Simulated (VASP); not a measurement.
AlPt in VASP: the effect of target pressure

The system is AlPt.

```
Pt Al
1.0
     4.87893    0.00000    0.00000
     0.00000    4.87893    0.00000
     0.00000    0.00000    4.87893
Pt Al
4 4
Cartesian
  4.1224 3.1960 1.6829
  3.1960 1.6829 4.1224
  1.6829 4.1224 3.1960
  0.7565 0.7565 0.7565
  0.7610 1.6785 3.2004
  1.6785 3.2004 0.7610
  3.2004 0.7610 1.6785
  4.1180 4.1180 4.1180
```

The cell is a database's computed one.

Alike in all runs:

| Item | Value |
| --- | --- |
| Program | VASP 6.6.1 |
| Task | relaxation of cell and atoms |
| Functional | PBE |
| Potentials or basis | VASP PAW PBE potentials, release 64 (Pt, Al) |
| Cutoff | 600 eV |
| k mesh | 5 × 5 × 5 |
| Occupations | fermi-dirac, width 0.05 eV |
| Spin | no spin polarisation |

Each run relaxes the cell or the atoms first.

```tsv
target pressure	target pressure	relaxed volume (Å³/atom)
2 GPa	2 GPa	14.69
5 GPa	5 GPa	?
10 GPa	10 GPa	14.15
20 GPa	20 GPa	13.60
30 GPa	30 GPa	13.15
```

Problem. What does the run with target pressure 5 GPa give?

Solution. Relaxed volume 14.47 Å³/atom.

Worked out: In Murnaghan's law V^(-B') rises as a straight line in P. The other rows fit best with B' = 4.4, V0 = 14.84 Å³/atom and B0 = 187 GPa, which gives 14.47 Å³/atom at 5 GPa, against the run's 14.47.

Caveats: the cell is relaxed towards a set pressure, so the enthalpy falls and the energy may rise.

Cost: 5 timed runs behind this (PBE cell relaxation; inputs of 8 atoms) needed 4.8 to 8 min of wall time each (median 5.5 min), on one MPI rank of AMD EPYC 7571. Launch command: `mpirun -np 1 vasp_std > vasp.out`. The hosts were shared with other jobs.
